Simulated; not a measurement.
## Ge-73 nuclear quadrupole resonance in Ti₅Ge₃

Cell: a Materials Project structure (computed, not necessarily an observed phase), atoms as given.

```cif
data_Ti5Ge3
_symmetry_space_group_name_H-M 'P6_3/mcm'
_symmetry_Int_Tables_number 193
_cell_length_a 7.5496
_cell_length_b 7.5496
_cell_length_c 5.1989
_cell_angle_alpha 90.000
_cell_angle_beta 90.000
_cell_angle_gamma 120.000
loop_
_atom_site_label
_atom_site_type_symbol
_atom_site_symmetry_multiplicity
_atom_site_Wyckoff_symbol
_atom_site_fract_x
_atom_site_fract_y
_atom_site_fract_z
Ti1 Ti 6 g 0.0000 0.7492 0.7500
Ti4 Ti 4 d 0.3333 0.6667 0.5000
Ge Ge 6 g 0.6107 0.6107 0.7500
```

One atom of each set is listed.

Computed with an electronic-structure code: DFT, r2SCAN, plane waves and PAW, scalar-relativistic, 500 eV cutoff, Γ-centred 5×5×7 k-points, Fermi–Dirac smearing 0.05 eV.

Ge-73: I = 9/2, Q = -196.0 mb (year-2017 value). Static lattice, zero field.

Question: The simulated lines lie at 3.09, 4.20, 4.30, 5.93, 7.29 MHz. What are |C_Q|, η and |V_zz| at Ge?

Answer: For I = 9/2 and η = 0 the lines are |C_Q|/24 times 1, 2, 3 and 4; η shifts the lowest up most. At large η the states mix, and weaker lines appear at sums of the main ones; lines under 5 % of the strongest are left out. Here |C_Q| = 37.0 MHz, η = 0.68 and |V_zz| = 7.81 × 10²¹ V/m². The calculation gives V_zz positive; the lines don't show the sign. The site has 9 Ti at 2.58–2.80 Å, 2 Ge at 3.09 Å.

The run finds no gap above 0.1 eV (a metal, or nearly one), so the gradients can move by 10 % or more with the k-mesh.

Run time: the run behind this (16 atoms in its input) took 1.7 min of wall time on one thread of Intel Xeon Platinum 8259CL (Skylake/Cascade Lake). Launch command: `dft run input.yaml --threads 1 --pin off --max-ram 2560MiB --backend cpu --events-out ev --progress --plain --runs-dir out`. The host was shared, and the program was a development build.
